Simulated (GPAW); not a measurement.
Crystal: HfPbO3.

```
Pb Hf O
1.0
     4.15548    0.00000    0.00000
     0.00000    4.15548    0.00000
     0.00000    0.00000    4.15548
Pb Hf O
1 1 3
Direct
  0.00000 0.00000 0.00000
  0.50000 0.50000 0.50000
  0.50000 0.50000 0.00000
  0.50000 0.00000 0.50000
  0.00000 0.50000 0.50000
```

The cell comes from a database or a generator and needn't be the stable form of this composition.

- Program: GPAW 26.7.0
- Task: relaxation of cell and atoms
- Functional: PBEsol
- Dispersion: D3(BJ)
- Potentials or basis: PAW data sets generated in the run's folder for this functional
- Cutoff: 800 eV
- Basis: pw
- k mesh: 6 × 6 × 6
- Occupations: fermi-dirac, width 0.05 eV
- Spin: no spin polarisation

At the start: pressure -6.7 GPa; volume 14.35 Å³/atom.

Task: Where does the relaxation end?

Result: Over 4 steps the energy falls by 11.5 meV/atom and the volume is 13.80 Å³/atom (-3.8 %); space group Pm-3m (No. 221, to 0.05 Å).

The path:
```csv
step,energy change (eV),largest force (eV/Å),pressure (GPa),volume (Å³)
1,0.0000,0.0000,-6.67,71.76
2,-0.0140,0.0000,-5.86,71.39
3,-0.0572,0.0000,0.33,68.89
4,-0.0575,0.0000,-0.01,69.02
```

Final structure:
```
CELL_PARAMETERS angstrom
4.10194 0.00000 0.00000
0.00000 4.10194 0.00000
0.00000 0.00000 4.10194
ATOMIC_POSITIONS crystal
Pb 0.00000 0.00000 0.00000
Hf 0.50000 0.50000 0.50000
O 0.50000 0.50000 0.00000
O 0.50000 0.00000 0.50000
O 0.00000 0.50000 0.50000
```

Caveat: the real-space grid changes only in steps as the cell moves.

The PBEsol+D3(BJ) cell relaxation behind this (5 atoms in its input) needed 5.7 min of wall time on one thread of Intel Xeon at 2.5 GHz (Skylake/Cascade Lake). The host was shared with other jobs.
